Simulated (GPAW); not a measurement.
# HfS2 (P-3m1) in GPAW: a series of runs

Aim: see how the results for HfS2 move with the level of theory and the settings. Levels: PBE, optPBE-vdW. Tasks: band structure.

All numbers are computed with GPAW 26.7.0; they aren't measurements. Logs are shortened: lines on timing, memory, paths and dates and some standing lists are left out, and cuts for length are marked. The log counts tension as positive stress, the text compression.

**Experimental background.**

From “Stress-Tuned Optical Transitions in Layered 1T-MX2 (M= Hf, Zr, Sn; X= S, Se) Crystals”, 2022, arxiv:2210.12074, for a bulk crystal of HfS2: band gap 1.96 eV (indirect).

From “Stress-Tuned Optical Transitions in Layered 1T-MX2 (M=Hf, Zr, Sn; X=S, Se) Crystals”, 2022, pmc:9565717, for a bulk crystal of HfS2: band gap 1.96 eV (indirect).

The runs below are set against these values where they give the same quantity.

## 1. The structure

The structure is trigonal, space group P-3m1 (No. 164). Conventional cell: a = 3.640 Å, b = 3.640 Å, c = 6.056 Å, α = 90.00°, β = 90.00°, γ = 120.00°. Around Hf (site symmetry -3m) lie 6 S at 2.54 Å. S (site symmetry 3m) has 3 Hf at 2.54 Å as nearest neighbours.

The cell is a database's computed one.

## 2. Band structure, PBE

run.py

```python
from ase.dft.bandgap import bandgap
from ase.io import write
from ase.spacegroup import crystal
from ase.units import GPa
from gpaw import GPAW, PW, setup_paths

setup_paths.insert(0, '.')

# Hf 1a
# S 2d
atoms = crystal(['Hf', 'S'],
                basis=[[0.0, 0.0, 0.0],
                       [0.3333333333, 0.6666666667, 0.23604795]],
                spacegroup=164, setting=1,  # P-3m1
                cellpar=[3.63966418, 3.63966418, 6.05556247, 90.0, 90.0, 120.0],
                primitive_cell=True)

calc = GPAW(mode=PW(600),
            xc='PBE',
            kpts={'size': (6, 6, 3), 'gamma': True},
            occupations={'name': 'fermi-dirac', 'width': 0.05},
            nbands=24,
            convergence={'density': 1e-05, 'energy': 1e-05},
            maxiter=150,
            txt='gpaw.txt')
atoms.calc = calc
energy = atoms.get_potential_energy()
forces = atoms.get_forces()
stress = atoms.get_stress()
calc.write('gs.gpw')
write('result.traj', atoms)
print(f'Energy: {energy:.6f} eV')
print('Forces (eV/A):')
print(forces.round(4))
print('Stress (GPa):', (stress / GPa).round(3))
print('Fermi level:', round(calc.get_fermi_level(), 4), 'eV')
print(f'Gap: {bandgap(calc)[0]:.4f} eV, direct: {bandgap(calc, direct=True)[0]:.4f} eV')

path = atoms.cell.bandpath('GMKGALHA,LM,KH', npoints=100, eps=1e-4)
bs_calc = calc.fixed_density(kpts=path, symmetry='off', nbands=38,
                             convergence={'bands': 'CBM+6.0', 'eigenstates': 1e-6}, txt='bands.txt')
bs = bs_calc.band_structure()
bs.write('bs.json')
print(f'Gap on the path: {bandgap(bs_calc)[0]:.4f} eV')
```

Potentials or basis: PAW data sets generated in the run's folder for this functional, pw.

Run with:

```bash
$ gpaw-setup -f PBE Hf S
$ OMP_NUM_THREADS=1 python run.py
```

gpaw.txt:

```text
__  _  _
 | _ |_)|_||  |
 |__||  | ||/\| - 26.7.0

Input parameters:
  mode=PW(ecut=600.0),
  convergence={'density': 1e-05, 'energy': 1e-05},
  kpts=MonkhorstPack(size=(6, 6, 3), gamma=True),
  maxiter=150,
  nbands=24,
  occupations=Occupations(name='fermi-dirac', width=0.05),
  xc=XC(name='PBE')

Diagonalizing LCAO Hamiltonian
Converting LCAO to pw mode

            S

        S

       Hf

Atoms  # Å, Bohr magnetons
|   | symbol |         x |        y |        z |    initial magnetic moments |
|---|--------|-----------|----------|----------|-----------------------------|
| 0 |     Hf |  0.000000 | 0.000000 | 0.000000 | ( 0.0000,  0.0000,  0.0000) |
| 1 |      S | -0.000000 | 2.101361 | 1.429403 | ( 0.0000,  0.0000,  0.0000) |
| 2 |      S |  1.819832 | 1.050681 | 4.626159 | ( 0.0000,  0.0000,  0.0000) |

Unit cell  # Å
| periodic |         x |        y |        z |  lengths |     angles |
|----------|-----------|----------|----------|----------|------------|
|      yes |  3.639664 | 0.000000 | 0.000000 | 3.639664 |  90.000000 |
|      yes | -1.819832 | 3.152042 | 0.000000 | 3.639664 |  90.000000 |
|      yes |  0.000000 | 0.000000 | 6.055562 | 6.055562 | 120.000000 |

Number of symmetries: 12
Symmetry operations  # r_c * U_cc + t_c -> r_c
|    | kind |            matrix            |
|----|------|------------------------------|
|  0 |  σ   |  1, 1, 0,  0,-1, 0,  0, 0, 1 |
|  1 |  S6  |  1, 1, 0, -1, 0, 0,  0, 0,-1 |
|  2 |  E   |  1, 0, 0,  0, 1, 0,  0, 0, 1 |
|  3 |  C2  |  1, 0, 0, -1,-1, 0,  0, 0,-1 |
|  4 |  C2  |  0, 1, 0,  1, 0, 0,  0, 0,-1 |
|  5 |  C3  |  0, 1, 0, -1,-1, 0,  0, 0, 1 |
|  6 |  S6  |  0,-1, 0,  1, 1, 0,  0, 0,-1 |
|  7 |  σ   |  0,-1, 0, -1, 0, 0,  0, 0, 1 |
|  8 |  σ   | -1, 0, 0,  1, 1, 0,  0, 0, 1 |
|  9 |  i   | -1, 0, 0,  0,-1, 0,  0, 0,-1 |
| 10 |  C3  | -1,-1, 0,  1, 0, 0,  0, 0, 1 |
| 11 |  C2  | -1,-1, 0,  0, 1, 0,  0, 0,-1 |

BZ-sampling:
  Number of BZ points: 108
  Number of IBZ points: 17

  Monkhorst-Pack size: [6, 6, 3]
  Monkhorst-Pack shift: [0.08333333333333333, 0.08333333333333333, 0.0]

K-points  # in reciprocal-cell coordinates
|     |                                coordinates |     weight |
|-----|--------------------------------------------|------------|
|   0 | (  0.00000000,   0.00000000,   0.00000000) | 0.00925926 |
|   1 | (  0.00000000,   0.00000000,   0.33333333) | 0.01851852 |
|   2 | (  0.16666667,   0.00000000,  -0.33333333) | 0.05555556 |
|   3 | (  0.16666667,   0.00000000,   0.00000000) | 0.05555556 |
|   4 | (  0.16666667,   0.00000000,   0.33333333) | 0.05555556 |
|   5 | (  0.33333333,  -0.16666667,   0.00000000) | 0.05555556 |
|   6 | (  0.33333333,  -0.16666667,   0.33333333) | 0.11111111 |
|   7 | (  0.33333333,   0.00000000,  -0.33333333) | 0.05555556 |
|   8 | (  0.33333333,   0.00000000,   0.00000000) | 0.05555556 |
|   9 | (  0.33333333,   0.00000000,   0.33333333) | 0.05555556 |
| ... |                                            |            |
|  16 | (  0.50000000,   0.50000000,   0.33333333) | 0.05555556 |

Plane wave coefficients: 2331
Cutoff: 600.0 eV

Spin-components: 1 (collinear spins)
Bands:           24
Projectors:      16
Spin-degeneracy: 2
Datatype:        complex128

Parallelization:
  kpt:    1
  domain: 1
  band:   1

Density:
  Valence electrons: 24.0
  Components: 1
  Grid points: [21 21 35]
  Charge: 0.0  # |e|

Potential:
  Grid points: [21 21 35]

species:
  Hf:
    name:    Hafnium
    Z:       72.0
    valence: 12
    core:    60
    charge:  0.0  # [|e|]
    compensation charges:
      type: gauss
      rc: 0.41  # [Å]
      lmax: 2
    cutoffs:
      filter: 2.36  # [Å]
      core: 4.02  # [Å]
    projectors
    | kind |    occ | energy [eV] | rcut [Å] |
    |------|--------|-------------|----------|
    |   5s |  2.000 |     -66.831 |    1.397 |
    |   6s |  2.000 |      -5.097 |    1.397 |
    |   5p |  6.000 |     -35.599 |    1.307 |
    |   6p |  0.000 |      -1.401 |    1.307 |
    |   5d |  2.000 |      -2.699 |    1.334 |
    |    d |        |      24.513 |    1.334 |

    Using partial waves for Hf as LCAO basis

  S:
    name:    Sulfur
    Z:       16.0
    valence: 6
    core:    10
    charge:  0.0  # [|e|]
    compensation charges:
      type: gauss
      rc: 0.24  # [Å]
      lmax: 2
    cutoffs:
      filter: 1.77  # [Å]
      core: 1.66  # [Å]
    projectors
    | kind |    occ | energy [eV] | rcut [Å] |
    |------|--------|-------------|----------|
    |   3s |  2.000 |     -17.254 |    0.974 |
    |   3p |  4.000 |      -7.008 |    0.979 |
    |    s |        |       9.957 |    0.974 |
    |    p |        |      20.203 |    0.979 |
    |    d |        |       0.000 |    0.900 |

    Using partial waves for S as LCAO basis

Reference energy: -431601.358039  # eV

eigensolver:
  PPCG
  Converge bands: occupied
  niter=2

density mixing:
  MSR1-Mixer
  Pratt-step length: 0.05
  Maximum mixing coefficient: 0.75
  Old densities: 10
  SVD Regularization: 0.005
  Good broyden scale: 1.0
  Trust region scale: 1.0
  Backstep threshold: 4.0
  History deletion threshold: 6.0
  Fourier metric: weight=20.0, sigma=0.015

occupation numbers:
  Fermi-Dirac:
    width: 0.0500  # eV

poisson solver:
  ecut: 4800.0  # eV

xc functional:
  name: PBE with 2 nearest neighbor stencil

convergence criteria:
- Maximum integral of absolute [dens]ity change: 1e-05 electrons / valence electron
- Maximum [total energy] change in last 3 cyles: 1e-05 eV / valence electron
- Maximum integral of absolute [eigenst]ate change: 4e-08 eV^2 / valence electron
maximum number of iterations: 150

SCF iterations
|iter     | |      energy | eigst |  dens |
|---------|-|-------------|-------|-------|
|iter:   1| |  -21.234551 | -0.04 |       |
|iter:   2| |  -21.046139 | -1.89 | -1.01 |
|iter:   3| |  -20.417071 | -1.31 | -1.06 |
|iter:   4| |  -20.415677 | -2.52 | -1.58 |
|iter:   5| |  -20.412104 | -3.31 | -1.83 |
|iter:   6| |  -20.411674 | -3.68 | -2.08 |
|iter:   7| |  -20.411685 | -5.49 | -3.31 |
|iter:   8| |  -20.411687c| -6.80 | -3.72 |
|iter:   9| |  -20.411687c| -7.90c| -4.63 |
|iter:  10| |  -20.411687c| -8.72c| -5.48c|

Converged in 10 steps
Energy contributions relative to reference atoms: (reference = -431601.358039)

Energy contributions:
  Kinetic:          22.284733
  Coulomb:         -24.671155
  Zero:             -0.207742
  External:          0.000000
  Xc:              -17.817523
  Entropy:          -0.000001
  Spinorbit:         0.000000
  ----------------------------
  Free energy:     -20.411688
  Extrapolated:    -20.411687

dipole moment: (-6.613688, -11.455244, -22.007306)  # |e|*Ang

Fermi level: 5.425
Eigenvalues  # (at kpt = [0.000, 0.000, 0.000])
| band index |      eig [eV] | occ [0-2] |
|------------|---------------|-----------|
|          0 |       -57.059 |     2.000 |
|        ... |               |           |
|          4 |        -8.169 |     2.000 |
|          5 |        -6.526 |     2.000 |
|          6 |         0.289 |     2.000 |
|          7 |         2.075 |     2.000 |
|          8 |         2.075 |     2.000 |
|          9 |         4.757 |     2.000 |
[... 8 lines left out ...]
|         18 |        10.717 |     0.000 |
|         19 |        14.417 |     0.000 |
|        ... |               |           |
|         23 |        18.950 |     0.000 |

Gap: 1.276 eV
Transition (v -> c):
  (s=0, k=0, n=11, [0.00, 0.00, 0.00]) -> (s=0, k=16, n=12, [0.50, 0.50, 0.33])
Direct/indirect transitions are different
Direct gap: 1.973 eV
Transition at: (s=0, k=7, n=11, [0.33, 0.00, -0.33])

Forces  # eV/Ang
|        x |        y |        z |
|----------|----------|----------|
| -0.00000 |  0.00000 |  0.00000 |  # Hf   0
|  0.00000 | -0.00000 |  0.23637 |  # S    1
| -0.00000 |  0.00000 | -0.23637 |  # S    2

Stress tensor  # eV/Ang^3
|         x |         y |         z |
|-----------|-----------|-----------|
| -0.011513 |  0.000000 |  0.000000 |
|  0.000000 | -0.011513 | -0.000000 |
|  0.000000 | -0.000000 | -0.015661 |

# Writing to gs.gpw (mode='')
```

It took 52 s on 1 thread of Intel Xeon 6975P-C (Granite Rapids), shared host; peak memory 0.39 GiB.

Results:

```
Free energy             : -20.4117 eV
Pressure                : 2.1 GPa
Largest force           : 0.236 eV/Å
Band gap on the k mesh  : 1.28 eV, indirect (least direct gap 1.97 eV)
Band gap along the path : 1.18 eV, indirect (least direct gap 1.98 eV)
```

Forces in eV/Å, atoms in the order of the input:
```
Hf   0.000  0.000  0.000
S    0.000  0.000  0.236
S    0.000  0.000 -0.236
```

Stress tensor (GPa, compression positive):
```
1.84 0.00 0.00
0.00 1.84 0.00
0.00 0.00 2.51
```

Levels at the corners of the path, in eV from the valence-band top:
```
point  band 10  band 11  band 12  band 13  band 14  band 15
    Γ    -0.06    -0.04    -0.04     2.02     2.02     2.70
    M    -2.38    -1.75    -1.24     1.33     4.04     4.06
    K    -2.02    -2.02    -1.62     2.61     3.73     3.73
    Γ    -0.06    -0.04    -0.04     2.02     2.02     2.70
    A    -1.60    -0.13    -0.13     1.99     1.99     2.96
    L    -2.26    -1.07    -0.90     1.18     4.03     4.10
    H    -2.02    -1.75    -1.75     2.77     3.45     3.45
    A    -1.60    -0.13    -0.13     1.99     1.99     2.96
    L    -2.26    -1.07    -0.90     1.18     4.03     4.10
    M    -2.38    -1.75    -1.24     1.33     4.04     4.06
    K    -2.02    -2.02    -1.62     2.61     3.73     3.73
    H    -2.02    -1.75    -1.75     2.77     3.45     3.45
```

Caveat: spin-orbit coupling is left out, which moves the levels of the heavy elements; the mesh misses the band edges, which the band path finds closer together; this functional lacks dispersion, which binds the layers, so the pressure and a relaxed spacing across them are unreliable.

## 3. Band structure, optPBE-vdW, spin-orbit coupling, no magnetisation

run.py

```python
import numpy as np
from ase.dft.bandgap import bandgap
from ase.io import read, write
from gpaw import GPAW, PW
from gpaw.spinorbit import soc_eigenstates

atoms = read('HfS2.cif')

calc = GPAW(mode=PW(600),
            xc={'name': 'optPBE-vdW', 'backend': 'libvdwxc'},
            kpts={'size': (6, 6, 3), 'gamma': True},
            occupations={'name': 'fermi-dirac', 'width': 0.05},
            nbands=24,
            convergence={'density': 1e-05, 'energy': 1e-05},
            maxiter=150,
            txt='gpaw.txt')
atoms.calc = calc
energy = atoms.get_potential_energy()
forces = atoms.get_forces()
calc.write('gs.gpw')
write('result.traj', atoms)
print(f'Energy: {energy:.6f} eV')
print('Forces (eV/A):')
print(forces.round(4))
print('Fermi level:', round(calc.get_fermi_level(), 4), 'eV')
print(f'Gap: {bandgap(calc)[0]:.4f} eV, direct: {bandgap(calc, direct=True)[0]:.4f} eV')

path = atoms.cell.bandpath('GMKGALHA,LM,KH', npoints=80, eps=1e-4)
bs_calc = calc.fixed_density(kpts=path, symmetry='off', nbands=38,
                             convergence={'bands': 'CBM+6.0', 'eigenstates': 1e-6}, txt='bands.txt')
bs = bs_calc.band_structure()
bs.write('bs.json')
print(f'Gap on the path: {bandgap(bs_calc)[0]:.4f} eV')

soc = soc_eigenstates(bs_calc, theta=0, phi=0)
np.savetxt('soc_bands.dat', soc.eigenvalues(), fmt='%.4f')
mesh = soc_eigenstates('gs.gpw', theta=0, phi=0)
np.savetxt('soc_mesh.dat', mesh.eigenvalues(), fmt='%.4f')
print('Fermi level with spin-orbit coupling:', round(mesh.fermi_level, 4), 'eV')
```

HfS2.cif

```cif
data_HfS2
_cell_length_a 3.63966418
_cell_length_b 3.63966418
_cell_length_c 6.05556247
_cell_angle_alpha 90.00000000
_cell_angle_beta 90.00000000
_cell_angle_gamma 120.00000000
_space_group_name_H-M_alt 'P-3m1'
_space_group_name_Hall '-P 3 2"'
_space_group_IT_number 164
loop_
_space_group_symop_operation_xyz
'x,y,z'
'-x,-y,-z'
'-y,x-y,z'
'y,-x+y,-z'
'-x+y,-x,z'
'x-y,x,-z'
'y,x,-z'
'-y,-x,z'
'x-y,-y,-z'
'-x+y,y,z'
'-x,-x+y,-z'
'x,x-y,z'
loop_
_atom_site_label
_atom_site_type_symbol
_atom_site_symmetry_multiplicity
_atom_site_Wyckoff_symbol
_atom_site_fract_x
_atom_site_fract_y
_atom_site_fract_z
_atom_site_occupancy
Hf1 Hf 1 a 0.0000000000 0.0000000000 0.0000000000 1
S1 S 2 d 0.3333333333 0.6666666667 0.2360479500 1
```

Potentials or basis: GPAW PAW data sets (gpaw-data 1.2.1), pw.

Run with:

```bash
$ OMP_NUM_THREADS=1 python run.py
```

Wall time 38 s (1 thread of AMD EPYC 9R45 (Zen 5), shared host); peak memory 0.41 GiB.

The run converged. Its results:

```yaml
Free_energy: -63.1002 eV
Largest_force: 0.492 eV/Å
Band_gap_on_the_k_mesh: 1.22 eV, indirect (least direct gap 1.93 eV)
Band_gap_along_the_path: 1.17 eV, indirect (least direct gap 1.92 eV)
```

Forces on the atoms (eV/Å):
```
Hf   0.000  0.000  0.000
S    0.000  0.000  0.492
S    0.000  0.000 -0.492
```

Levels at the corners of the path, in eV from the valence-band top:
```
point  band 21  band 22  band 23  band 24  band 25  band 26  band 27  band 28
    Γ    -0.05    -0.05     0.00     0.00     1.92     1.92     1.97     1.97
    M    -1.78    -1.78    -1.22    -1.22     1.32     1.32     3.81     3.81
    K    -2.01    -2.01    -1.59    -1.59     2.56     2.56     3.53     3.53
    Γ    -0.05    -0.05     0.00     0.00     1.92     1.92     1.97     1.97
    A    -0.25    -0.25    -0.09    -0.09     1.91     1.91     1.94     1.94
    L    -1.15    -1.15    -0.83    -0.83     1.17     1.17     3.82     3.82
    H    -1.79    -1.79    -1.78    -1.78     2.70     2.70     3.27     3.27
    A    -0.25    -0.25    -0.09    -0.09     1.91     1.91     1.94     1.94
    L    -1.15    -1.15    -0.83    -0.83     1.17     1.17     3.82     3.82
    M    -1.78    -1.78    -1.22    -1.22     1.32     1.32     3.81     3.81
    K    -2.01    -2.01    -1.59    -1.59     2.56     2.56     3.53     3.53
    H    -1.79    -1.79    -1.78    -1.78     2.70     2.70     3.27     3.27
```

Caveat: spin-orbit coupling was added after a scalar SCF, so levels and gaps hold it while energy, forces, pressure and moments don't; this program's spin-orbit splittings come out too wide for heavy elements; the PAW data sets were made with another functional, which shifts forces and pressure a little.

(Continued in part 2 of 2.)
